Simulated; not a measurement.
Input and command of a plane-wave DFT calculation:

```yaml
crystal:
  lattice:
    - [8.6438581907, 0.0, 0.0]
    - [0.0, 6.1121307423, 0.0]
    - [0.0, 0.0, 26.3480936431]
  atoms:
    - { symbol: F, position: [0.4710462786, 0.2134880035, 0.6278598191] }
    - { symbol: C, position: [0.5840126665, 0.320166654, 0.6546189691] }
    - { symbol: F, position: [0.7058125448, 0.1831930639, 0.6588739836] }
    - { symbol: F, position: [0.5282442403, 0.3619771955, 0.7011737391] }
    - { symbol: H, position: [0.6177352865, 0.4708621575, 0.634555994] }
basis:
  ecutwfc: 420
kpoints:
  mp_grid: { grid: [2, 3, 1] }
hamiltonian:
  xc: pbe
  dispersion: d3bj
scf:
  occupations: { method: gaussian, width: 0.1 }
output:
  forces: true
  eigenvalues: true
  write_density: true
  volumetric_format: npy
efield:
  axis: 3
  dipole_correction: true
  ramp_width: 0.04
```

```bash
dft run input.yaml --threads 4 --pin off --max-ram 10240MiB --backend cpu --events-out ev --progress --plain --runs-dir out
```

Processor: Intel(R) Xeon(R) Platinum 8259CL CPU @ 2.50GHz (Skylake/Cascade Lake), 4 threads, on a host shared with other jobs.

Question: Estimate time, memory and problem size.

Answer: About 5.8 s on 4 threads of Intel(R) Xeon(R) Platinum 8259CL CPU @ 2.50GHz (Skylake/Cascade Lake) (shared host), peak memory 1.2 GiB. It solves 18 bands at 4 k points (the mesh reduced by symmetry) with about 27205 plane waves, in 7 SCF iterations.
